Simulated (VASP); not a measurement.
AlAs:

```
As Al
1.0
     4.00279    0.00000    0.00000
     2.00140    3.46652    0.00000
     2.00140    1.15551    3.26826
As Al
1 1
Cartesian
  6.0042 3.4665 2.4512
  0.0000 0.0000 0.0000
```

| Item | Value |
| --- | --- |
| Program | VASP 6.6.1 |
| Task | relaxation of cell and atoms |
| Functional | PW91 |
| Potentials or basis | VASP PAW PBE potentials, release 64 (As, Al) |
| Cutoff | 600 eV |
| k mesh | 10 × 10 × 10 |
| Occupations | gaussian, width 0.1 eV |
| Spin | no spin polarisation |

At the start: pressure 2.7 GPa; volume 22.67 Å³/atom.

Q: How do energy, volume and symmetry change on relaxing?

A: Over 4 steps the energy falls by 6.9 meV/atom and the volume is 23.53 Å³/atom (+3.8 %); space group F-43m (No. 216, to 0.05 Å).

The path:
| step | energy change (eV) | largest force (eV/Å) | pressure (GPa) | volume (Å³) |
| --- | --- | --- | --- | --- |
| 1 | 0.0000 | 0.0000 | 2.70 | 45.35 |
| 2 | -0.0055 | 0.0000 | 2.07 | 45.72 |
| 3 | -0.0138 | 0.0000 | 0.08 | 47.00 |
| 4 | -0.0138 | 0.0000 | 0.00 | 47.05 |

Final structure:
```xyz
2
Lattice="4.0523 0.0000 0.0000 2.0261 3.5094 0.0000 2.0261 1.1698 3.3087" Properties=species:S:1:pos:R:3 pbc="T T T"
As    6.0784    3.5094    2.4815
Al    0.0000    0.0000    0.0000
```

Caveat: the PAW data sets were made with another functional, which shifts forces and pressure a little.

Timing: the PW91 cell relaxation behind this (2 atoms in its input) took 50 s (wall time) on one MPI rank of Intel Xeon 6975P-C (Granite Rapids). The host was shared with other jobs, which can slow a run.
